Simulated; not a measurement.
**CaTl3: what symmetry allows forces and stress to be**

```xyz
4
Lattice="5.0432 -0.1918 0.1259 -0.1918 5.0432 0.1259 0.1259 0.1259 4.9789" Properties=species:S:1:pos:R:3 pbc="T T T"
Ca    0.0042    0.0042    0.0193
Tl   -0.0026    2.6057    2.5182
Tl    2.6057   -0.0026    2.5182
Tl    2.3701    2.3701    0.1750
```

The calculation used DFT PBEsol, scalar-relativistic, plane waves, PAW.

Cutoff 420 eV; k points 8×8×8 on the computed 4-atom cell (Γ-centred); Gaussian smearing, width 0.10 eV; no spin polarisation.

This distorted cell has space group Cm, with 2 operations.

Q: Without a calculation: in which directions can each atom feel a force?

A: A force must be left unchanged by every operation that keeps its atom in place, so it lies in the space that those operations leave fixed. Atoms that the group maps onto each other feel forces of one size.
| atom | site symmetry | operations at the site | equivalent to atom | allowed force (Cartesian) |
| --- | --- | --- | --- | --- |
| Ca1 | m | 2 | 1 | in the plane normal to (0.71, -0.71, 0.00) |
| Tl2 | 1 | 1 | 2 | any direction |
| Tl3 | 1 | 1 | 2 | any direction |
| Tl4 | m | 2 | 4 | in the plane normal to (0.71, -0.71, 0.00) |

That leaves 7 independent force components of 12, tied by 2 conditions that the forces sum to zero, so 5 remain. A relaxation in this cell that keeps the symmetry moves the atoms in these directions alone.

Q: And the stress tensor?

A: It must be invariant under the point group, which leaves 4 independent components: xx = yy, yz = xz.

Q: Do the computed values obey this?

A: Yes. Forces (eV/Å):
```
Ca1 -0.057 -0.057 -0.116
Tl2 -0.071 -0.007  0.129
Tl3 -0.007 -0.071  0.129
Tl4  0.135  0.135 -0.142
```

Stress (GPa, compression positive, xx yy zz yz xz xy): -3.67 -3.67 -3.66 -0.50 -0.50 0.61. The program imposes the same operations on density, forces and stress, so this confirms the analysis and is no independent test of the calculation.

Spin–orbit coupling is left out, which can shift energies with elements as heavy as these.

The PBEsol single point behind this (4 atoms in its input) took 21 s on one thread (processor not recorded). The program was a development build.
